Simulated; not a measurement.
## Could SnS exist in this structure?

Plane-wave DFT with scalar-relativistic PAW potentials. The crystal relaxes under PBE to Fm-3m with a = 5.850 Å, 25.03 Å³/atom. No spin polarisation.

```cif
data_structure
_symmetry_space_group_name_H-M 'Fm-3m'
_symmetry_Int_Tables_number 225
_cell_length_a 5.8503
_cell_length_b 5.8503
_cell_length_c 5.8503
_cell_angle_alpha 90.000
_cell_angle_beta 90.000
_cell_angle_gamma 90.000
_cell_volume 200.23
loop_
_atom_site_label
_atom_site_type_symbol
_atom_site_symmetry_multiplicity
_atom_site_Wyckoff_symbol
_atom_site_fract_x
_atom_site_fract_y
_atom_site_fract_z
_atom_site_occupancy
Sn1 Sn 4 b 0.50000 0.00000 0.00000 1
S1 S 4 a 0.00000 0.00000 0.00000 1
```

Task: Test it against the elements, against displacements at the zone centre and against strain.

Result:
- Energy over the elements: -0.413 eV/atom (PBE, standard states in the same functional, gases uncorrected)
- Optical modes at Γ: all 3 real, at 54 cm⁻¹ (PBEsol, without the LO-TO term)
- Least eigenvalue of the elastic tensor: 20 GPa (PBEsol)

It passes all three tests. So it is a local minimum against everything tried and bound against the elements. Modes at other wave vectors, other structures and decomposition into other compounds weren't tested here. The modes and the tensor belong to cells relaxed at their own level (23.63 Å³/atom for the tensor), not to the cell shown; modes and shear constants soften as a cell grows, so the larger cell shown may fail a test that the smaller one passes.

This rock-salt form isn't the usual stable structure of the compound.

Time and hardware: 7 timed runs behind this took 4.3 s to 19 min of wall time each (median 10 s), on 1 to 10 threads of various Arm Neoverse and Intel Xeon processors (where recorded). Among them: PBE cell relaxation (2 atoms), 6.7 s on one thread; PBEsol elastic-constant run (2 atoms), 10 s on one thread; PBEsol phonon run, 19 min on one thread. This isn't a like-for-like benchmark. Some hosts were shared with other jobs. The program was a development build.
